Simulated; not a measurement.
Crystal: Sc2BC2.

```
Sc C B
1.0
    -1.66295    1.66295    5.33705
     1.66295   -1.66295    5.33705
     1.66295    1.66295   -5.33705
Sc C B
2 2 1
Cartesian
  0.0000 0.0000 6.9639
  0.0000 0.0000 3.7102
  0.0000 0.0000 9.1994
  0.0000 0.0000 1.4747
  0.0000 0.0000 0.0000
```

Base run:

| Item | Value |
| --- | --- |
| Program | unnamed code |
| Functional | LDA |
| Potentials or basis | built-in PAW |
| Cutoff | 420 eV (not typed: the program's choice for these potentials) |
| k mesh | 11 × 11 × 11 |
| Occupations | fermi-dirac, width 0.05 eV |
| Spin | no spin polarisation |
| Hubbard terms | Sc d U = 5 eV |

Its results: band gap on the k mesh none (metal or under the smearing width); pressure 0.0 GPa; largest force 0.273 eV/Å.

Task: The run is repeated on the same cell with these changes: hubbard terms from Sc d U = 5 eV to Sc d U = 1 eV. What comes out?

Result: Band gap on the k mesh none (metal or under the smearing width); pressure -5.9 GPa; largest force 0.185 eV/Å.

Caveats: U without spin polarisation on a metal has little footing; the PAW data sets come from PBE, with cores solved anew for the run's functional, which leaves a small shift of forces and pressure; the U is typed as a test and isn't derived for this compound; the density of states is complete only up to the lowest level of the last band computed.

Time and hardware: of two timed runs behind this (inputs of 5 atoms), the shorter took 21 s of wall time and the longer 25 s, on 2 threads of Arm Neoverse V2. Launch command: `dft run input.yaml --threads 2 --pin off --max-ram 5632MiB --backend cpu --events-out ev --progress --plain --runs-dir out`. The hosts were shared, and the program was a development build.
